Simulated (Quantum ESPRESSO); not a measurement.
# TiPt (Pm-3m) in Quantum ESPRESSO: single point with PBE

Aim: the single point of TiPt with PBE.

All numbers are computed with Quantum ESPRESSO 7.5; they aren't measurements. Logs are shortened: lines on timing, memory, paths and dates and some standing lists are left out, and cuts for length are marked.

## (1) Starting point

It takes space group Pm-3m (No. 221, cubic). The conventional cell has a = 3.192 Å, b = 3.192 Å, c = 3.192 Å, α = 90.00°, β = 90.00°, γ = 90.00°. Pt (site symmetry m-3m) is surrounded by 8 Ti at 2.76 Å. Ti (site symmetry m-3m) has 8 Pt at 2.76 Å as nearest neighbours.

## (2) Single point, PBE

File run.py:

```python
import numpy as np
from ase.calculators.espresso import Espresso, EspressoProfile
import spglib
from ase import Atoms
from ase.io import read

atoms = read('TiPt.cif')
cell, pos, num = spglib.standardize_cell((atoms.cell[:], atoms.get_scaled_positions(), atoms.numbers), to_primitive=True, symprec=1e-4)
atoms = Atoms(numbers=num, cell=cell, scaled_positions=pos, pbc=True)

input_data = {
    'control': {'calculation': 'scf', 'prefix': 'pwscf', 'outdir': './tmp', 'tprnfor': True, 'tstress': True, 'disk_io': 'nowf'},
    'system': {'ecutwfc': 55.0, 'ecutrho': 440.0, 'nbnd': 21, 'occupations': 'smearing', 'smearing': 'fd', 'degauss': 0.00367493},
    'electrons': {'conv_thr': 4e-10, 'electron_maxstep': 120, 'mixing_beta': 0.5},
}
pseudopotentials = {'Ti': 'ti_pbe_v1.4.uspp.F.UPF', 'Pt': 'pt_pbe_v1.4.uspp.F.UPF'}
profile = EspressoProfile(command='pw.x', pseudo_dir='pseudo')
dft = Espresso(profile=profile, input_data=input_data, pseudopotentials=pseudopotentials, kpts=(8, 8, 8), koffset=(0, 0, 0))
atoms.calc = dft

print(f'energy {atoms.get_potential_energy():.8f} eV')
print('forces (eV/A)')
print(np.round(atoms.get_forces(), 6))
print('stress (eV/A^3, Voigt)')
print(np.round(atoms.get_stress(), 8))
print(f'Fermi level {dft.get_fermi_level():.4f} eV')
```

File TiPt.cif:

```cif
data_TiPt
_cell_length_a 3.19200000
_cell_length_b 3.19200000
_cell_length_c 3.19200000
_cell_angle_alpha 90.00000000
_cell_angle_beta 90.00000000
_cell_angle_gamma 90.00000000
_space_group_name_H-M_alt 'Pm-3m'
_space_group_name_Hall '-P 4 2 3'
_space_group_IT_number 221
loop_
_space_group_symop_operation_xyz
'x,y,z'
'-x,-y,-z'
'-y,x,z'
'y,-x,-z'
'-x,-y,z'
'x,y,-z'
'y,-x,z'
'-y,x,-z'
'x,-y,-z'
'-x,y,z'
'-y,-x,-z'
'y,x,z'
'-x,y,-z'
'x,-y,z'
'y,x,-z'
'-y,-x,z'
'z,x,y'
'-z,-x,-y'
'z,-y,x'
'-z,y,-x'
'z,-x,-y'
'-z,x,y'
'z,y,-x'
'-z,-y,x'
'-z,x,-y'
'z,-x,y'
'-z,-y,-x'
'z,y,x'
'-z,-x,y'
'z,x,-y'
'-z,y,x'
'z,-y,-x'
'y,z,x'
'-y,-z,-x'
'x,z,-y'
'-x,-z,y'
'-y,z,-x'
'y,-z,x'
'-x,z,y'
'x,-z,-y'
'-y,-z,x'
'y,z,-x'
'-x,-z,-y'
'x,z,y'
'y,-z,-x'
'-y,z,x'
'x,-z,y'
'-x,z,-y'
loop_
_atom_site_label
_atom_site_type_symbol
_atom_site_symmetry_multiplicity
_atom_site_Wyckoff_symbol
_atom_site_fract_x
_atom_site_fract_y
_atom_site_fract_z
_atom_site_occupancy
Pt1 Pt 1 a 0.0000000000 0.0000000000 0.0000000000 1
Ti1 Ti 1 b 0.5000000000 0.5000000000 0.5000000000 1
```

Potentials or basis: SSSP 1.3 efficiency PBE.

Started as:

```console
$ OMP_NUM_THREADS=1 python run.py
```

Log:

```text
energy -4490.72416151 eV
forces (eV/A)
[[0. 0. 0.]
 [0. 0. 0.]]
stress (eV/A^3, Voigt)
[ 0.01407995  0.01407995  0.01407995 -0.         -0.         -0.        ]
Fermi level 17.9873 eV
```

espresso.pwi:

```text
&CONTROL
   calculation      = 'scf'
   tstress          = .true.
   tprnfor          = .true.
   outdir           = './tmp'
   prefix           = 'pwscf'
   disk_io          = 'nowf'
   pseudo_dir       = 'pseudo'
/
&SYSTEM
   nbnd             = 21
   ecutwfc          = 55.0
   ecutrho          = 440.0
   occupations      = 'smearing'
   degauss          = 0.00367493
   smearing         = 'fd'
   ntyp             = 2
   nat              = 2
   ibrav            = 0
/
&ELECTRONS
   electron_maxstep = 120
   conv_thr         = 4e-10
   mixing_beta      = 0.5
/
&IONS
/
&CELL
/
&FCP
/
&RISM
/
ATOMIC_SPECIES
Pt 195.084 pt_pbe_v1.4.uspp.F.UPF
Ti 47.867 ti_pbe_v1.4.uspp.F.UPF

K_POINTS automatic
8 8 8  0 0 0

CELL_PARAMETERS angstrom
3.19200000000000 0.00000000000000 0.00000000000000
0.00000000000000 3.19200000000000 0.00000000000000
0.00000000000000 0.00000000000000 3.19200000000000

ATOMIC_POSITIONS angstrom
Pt 0.0000000000 0.0000000000 0.0000000000  
Ti 1.5960000000 1.5960000000 1.5960000000
```

espresso.pwo:

```text
This program is part of the open-source Quantum ESPRESSO suite
     for quantum simulation of materials; please cite
         "P. Giannozzi et al., J. Phys.:Condens. Matter 21 395502 (2009);
         "P. Giannozzi et al., J. Phys.:Condens. Matter 29 465901 (2017);
         "P. Giannozzi et al., J. Chem. Phys. 152 154105 (2020);
     in publications or presentations arising from this work. More details at

Warning: card &CELL ignored
Warning: card &FCP ignored
Warning: card &RISM ignored

     Message from routine setup:
     using ibrav=0 with symmetry is DISCOURAGED, use correct ibrav instead

     G-vector sticks info
     --------------------
     sticks:   dense  smooth     PW     G-vecs:    dense   smooth      PW
     Sum        1281     641    193                34265    12053    2103

     Using Slab Decomposition

     bravais-lattice index     =            0
     lattice parameter (alat)  =       6.0320  a.u.
     unit-cell volume          =     219.4751 (a.u.)^3
     number of atoms/cell      =            2
     number of atomic types    =            2
     number of electrons       =        28.00
     number of Kohn-Sham states=           21
     kinetic-energy cutoff     =      55.0000  Ry
     charge density cutoff     =     440.0000  Ry
     scf convergence threshold =      4.0E-10
     mixing beta               =       0.5000
     number of iterations used =            8  plain     mixing
     Exchange-correlation=  SLA  PW   PBX  PBC
                           (   1   4   3   4   0   0   0)

     celldm(1)=   6.032006  celldm(2)=   0.000000  celldm(3)=   0.000000
     celldm(4)=   0.000000  celldm(5)=   0.000000  celldm(6)=   0.000000

     crystal axes: (cart. coord. in units of alat)
               a(1) = (   1.000000   0.000000   0.000000 )
               a(2) = (   0.000000   1.000000   0.000000 )
               a(3) = (   0.000000   0.000000   1.000000 )

     reciprocal axes: (cart. coord. in units 2 pi/alat)
               b(1) = (  1.000000  0.000000  0.000000 )
               b(2) = (  0.000000  1.000000  0.000000 )
               b(3) = (  0.000000  0.000000  1.000000 )

     PseudoPot. # 1 for Pt read from file:
     pt_pbe_v1.4.uspp.F.UPF
     Pseudo is Ultrasoft + core correction, Zval = 16.0
     Generated by new atomic code, or converted to UPF format
     Using radial grid of  985 points,  6 beta functions with:
                l(1) =   0
                l(2) =   0
                l(3) =   1
                l(4) =   1
                l(5) =   2
                l(6) =   2
     Q(r) pseudized with  8 coefficients,  rinner =    1.300   1.300   1.300
                                                       1.300   1.300

     PseudoPot. # 2 for Ti read from file:
     ti_pbe_v1.4.uspp.F.UPF
     Pseudo is Ultrasoft + core correction, Zval = 12.0
     Generated by new atomic code, or converted to UPF format
     Using radial grid of  851 points,  6 beta functions with:
                l(1) =   0
                l(2) =   0
                l(3) =   1
                l(4) =   1
                l(5) =   2
                l(6) =   2
     Q(r) pseudized with  6 coefficients,  rinner =    1.000   1.000   1.000
                                                       1.000   1.000

     atomic species   valence    mass     pseudopotential
     Pt               16.00   195.08400     Pt( 1.00)
     Ti               12.00    47.86700     Ti( 1.00)

     48 Sym. Ops., with inversion, found

   Cartesian axes

     site n.     atom                  positions (alat units)
         1        Pt     tau(   1) = (   0.0000000   0.0000000   0.0000000  )
         2        Ti     tau(   2) = (   0.5000000   0.5000000   0.5000000  )

     number of k points=    35  Fermi-Dirac smearing, width (Ry)=  0.0037
                       cart. coord. in units 2pi/alat
        k(    1) = (   0.0000000   0.0000000   0.0000000), wk =   0.0039062
        k(    2) = (   0.0000000   0.0000000   0.1250000), wk =   0.0234375
        k(    3) = (   0.0000000   0.0000000   0.2500000), wk =   0.0234375
        k(    4) = (   0.0000000   0.0000000   0.3750000), wk =   0.0234375
        k(    5) = (   0.0000000   0.0000000  -0.5000000), wk =   0.0117188
        k(    6) = (   0.0000000   0.1250000   0.1250000), wk =   0.0468750
[... 27 lines left out ...]
        k(   34) = (   0.3750000  -0.5000000  -0.5000000), wk =   0.0234375
        k(   35) = (  -0.5000000  -0.5000000  -0.5000000), wk =   0.0039062

     Dense  grid:    34265 G-vectors     FFT dimensions: (  45,  45,  45)

     Smooth grid:    12053 G-vectors     FFT dimensions: (  30,  30,  30)

     Check: negative core charge=   -0.000002

     Initial potential from superposition of free atoms

     starting charge      26.4999, renormalised to      28.0000

     negative rho (up, down):  1.939E-01 0.000E+00
     Starting wfcs are   22 randomized atomic wfcs

     Self-consistent Calculation

     iteration #  1     ecut=    55.00 Ry     beta= 0.50
     Davidson diagonalization with overlap
     ethr =  1.00E-02,  avg # of iterations =  2.7

     negative rho (up, down):  1.644E-01 0.000E+00

     total energy              =    -321.90262849 Ry
     estimated scf accuracy    <      14.28188958 Ry

     iteration #  2     ecut=    55.00 Ry     beta= 0.50
     Davidson diagonalization with overlap
     ethr =  1.00E-02,  avg # of iterations =  3.1
[... 123 lines left out ...]
     iteration # 16     ecut=    55.00 Ry     beta= 0.50
     Davidson diagonalization with overlap
     ethr =  7.26E-11,  avg # of iterations =  1.7

     negative rho (up, down):  1.727E-01 0.000E+00

     End of self-consistent calculation

          k = 0.0000 0.0000 0.0000 (  1503 PWs)   bands (ev):

   -39.6420 -35.0495 -35.0495 -35.0495 -15.7991 -15.7991 -15.7991   9.3888
    12.4459  12.4459  15.0350  15.0350  15.0350  18.6230  18.6230  20.1821
    20.1821  20.1821  25.4249  25.4249  25.4249

          k = 0.0000 0.0000 0.1250 (  1486 PWs)   bands (ev):

   -39.6406 -35.0558 -35.0488 -35.0488 -15.8228 -15.7982 -15.7982   9.6808
    12.5594  12.6313  14.9727  14.9727  15.1037  18.4135  18.6874  19.7496
    19.7496  20.0671  24.1977  26.2308  26.2308
[... 67 lines left out ...]
          k = 0.0000 0.3750-0.5000 (  1524 PWs)   bands (ev):

   -39.6183 -35.0947 -35.0879 -35.0416 -15.9314 -15.9073 -15.7794  12.2337
    12.4190  13.9544  14.0298  15.5393  16.9387  17.3489  18.6900  18.7873
    20.1544  20.2610  20.3922  24.5633  27.3048

          k = 0.0000-0.5000-0.5000 (  1516 PWs)   bands (ev):

   -39.6158 -35.0952 -35.0952 -35.0411 -15.9267 -15.9267 -15.7771  12.1873
    12.2498  13.8552  13.8552  16.5066  17.1299  18.0328  18.0328  19.0109
    20.1162  20.4068  20.4068  23.8240  26.7388

          k = 0.1250 0.1250 0.1250 (  1484 PWs)   bands (ev):

   -39.6375 -35.0555 -35.0555 -35.0532 -15.8248 -15.8172 -15.8172  10.2376
    12.8809  12.8809  14.7633  14.7633  15.1629  18.5102  18.5102  18.7860
    19.7610  19.7610  25.4987  25.4987  25.5103
[... 43 lines left out ...]
          k = 0.1250 0.3750-0.5000 (  1522 PWs)   bands (ev):

   -39.6164 -35.0941 -35.0871 -35.0488 -15.9304 -15.9066 -15.8008  12.5517
    12.5785  13.8412  13.9265  15.4654  16.9476  17.0703  18.2461  18.9423
    20.0439  20.9511  21.1798  24.4578  27.2530

          k = 0.1250-0.5000-0.5000 (  1516 PWs)   bands (ev):

   -39.6140 -35.0944 -35.0944 -35.0482 -15.9263 -15.9263 -15.7988  12.3983
    12.5326  13.7698  13.7698  16.5159  17.1639  17.5158  17.5158  19.1432
    20.1250  21.2073  21.2073  23.6485  26.6556

          k = 0.2500 0.2500 0.2500 (  1520 PWs)   bands (ev):

   -39.6239 -35.0699 -35.0699 -35.0677 -15.8661 -15.8610 -15.8610  12.3007
    13.8405  13.8405  14.0873  14.1551  14.1551  18.5042  18.5042  19.2042
    19.2042  19.5768  25.0092  25.2372  25.2372
[... 19 lines left out ...]
          k = 0.2500 0.3750-0.5000 (  1506 PWs)   bands (ev):

   -39.6116 -35.0926 -35.0852 -35.0661 -15.9278 -15.9049 -15.8521  12.8608
    13.5209  13.5902  13.7340  15.2565  16.6094  16.9149  17.8326  19.3513
    20.0129  22.1996  22.4804  24.2695  27.2144

          k = 0.2500-0.5000-0.5000 (  1528 PWs)   bands (ev):

   -39.6094 -35.0924 -35.0924 -35.0654 -15.9252 -15.9252 -15.8508  12.7654
    13.5122  13.5711  13.5711  16.5386  16.7611  16.7611  17.2124  19.5064
    20.1464  22.7916  22.7916  23.1319  26.5039

          k = 0.3750 0.3750 0.3750 (  1517 PWs)   bands (ev):

   -39.6088 -35.0840 -35.0839 -35.0839 -15.9052 -15.9052 -15.9028  13.1406
    13.4782  13.4782  14.9075  15.1042  15.1042  17.6004  17.6004  19.8074
    19.8074  22.3184  23.8733  25.2243  25.2243

          k = 0.3750 0.3750-0.5000 (  1514 PWs)   bands (ev):

   -39.6068 -35.0911 -35.0835 -35.0831 -15.9252 -15.9046 -15.9017  13.1143
    13.3946  13.4644  14.9573  15.0662  16.3240  16.8361  17.4994  19.8130
    20.0591  22.5976  23.8336  24.5295  26.6275

          k = 0.3750-0.5000-0.5000 (  1520 PWs)   bands (ev):

   -39.6048 -35.0905 -35.0905 -35.0826 -15.9241 -15.9241 -15.9024  13.1453
    13.3821  13.3821  14.9158  16.2457  16.2457  16.5614  17.0789  19.9552
    20.1680  22.3458  24.6174  24.6174  26.5594

          k =-0.5000-0.5000-0.5000 (  1472 PWs)   bands (ev):

   -39.6029 -35.0896 -35.0896 -35.0896 -15.9237 -15.9237 -15.9237  13.3065
    13.3065  13.3065  16.0670  16.0670  16.0670  16.5709  16.5709  20.1769
    20.1769  21.8587  26.1253  26.1253  26.1253

     the Fermi energy is    17.9873 ev

!    total energy              =    -330.06216690 Ry
     estimated scf accuracy    <          4.0E-12 Ry
     smearing contrib. (-TS)   =      -0.00200938 Ry
     internal energy E=F+TS    =    -330.06015752 Ry

     The total energy is F=E-TS. E is the sum of the following terms:
     one-electron contribution =     -66.50429752 Ry
     hartree contribution      =      50.56866766 Ry
     xc contribution           =     -74.92343028 Ry
     ewald contribution        =    -239.20109737 Ry

     convergence has been achieved in  16 iterations

     negative rho (up, down):  1.727E-01 0.000E+00

     Forces acting on atoms (cartesian axes, Ry/au):

     atom    1 type  1   force =     0.00000000    0.00000000    0.00000000
     atom    2 type  2   force =     0.00000000    0.00000000    0.00000000

     Total force =     0.000000     Total SCF correction =     0.000000

     Computing stress (Cartesian axis) and pressure

     negative rho (up, down):  1.727E-01 0.000E+00
          total   stress  (Ry/bohr**3)                   (kbar)     P=      -22.56
  -0.00015335   0.00000000   0.00000000          -22.56        0.00        0.00
   0.00000000  -0.00015335   0.00000000            0.00      -22.56        0.00
   0.00000000   0.00000000  -0.00015335            0.00        0.00      -22.56

=------------------------------------------------------------------------------=
   JOB DONE.
=------------------------------------------------------------------------------=
```

Wall time 33 s (1 thread of Arm Neoverse V1, shared host); peak memory 0.16 GiB.

What came out:

```
Free energy            : -4490.7246 eV
Pressure               : -2.3 GPa
Band gap on the k mesh : none (metal or under the smearing width)
```
